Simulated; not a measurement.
## WN$_{2}$: moving N off its site

WN$_{2}$, P6_3/mmc, a = 2.902 Å, c = 7.740 Å. The structure is a Materials Project entry; whether it is the stable form wasn't checked. The program: PBEsol, PAW, 420 eV, Γ-centred 12×12×4 mesh on 6 atoms, Gaussian smearing 0.05 eV; no spin polarisation.

```
CELL_PARAMETERS angstrom
2.90152 0.00000 0.00000
-1.45076 2.51279 0.00000
0.00000 0.00000 7.73960
ATOMIC_POSITIONS crystal
W 0.33333 0.66667 0.75000
W 0.66667 0.33333 0.25000
N 0.00000 0.00000 0.90987
N 0.00000 0.00000 0.09013
N 0.00000 0.00000 0.40987
N 0.00000 0.00000 0.59013
```

Atom 3 (N) moves by x along the unit vector (0.707, 0.707, 0.000), with its periodic images; all else is held. y is the free energy of the cell over the start, F the force along the path summed over the moved atoms.

```
 x (Å) y (meV) F (eV/Å)
-0.300    855.9      5.94
-0.200    369.0      3.81
-0.100     89.1      1.81
 0.000      0.0      0.00
 0.100        ?         ?
 0.200    317.5     -3.04
 0.300    683.5     -4.24
```

Task: Fit y = c2 x² + c3 x³ + c4 x⁴ to the energies of the other rows, give the force constant, and predict energy and force of the missing row.

Result: Least squares on the rows shown. y = 8603.8 x² − 3194.7 x³ − 572.48 x⁴. The force constant is 2 c2 = 17.2 eV/Å² (for all images moving together, not for a lone atom). The force −dy/dx at the missing row is -1.62 eV/Å (computed -1.62). At x = 0.100 the fit asked for gives 82.8 meV. The run gave 82.7 meV, so the fit is 0.1 meV too high, within the rms miss on the fitted rows (0.1 meV).

Spin–orbit coupling is left out, which can shift energies with elements as heavy as these.

Cost: 7 runs of about 3.2 core-minutes in all, on Intel Xeon Platinum 8375C (Ice Lake) (shared hosts).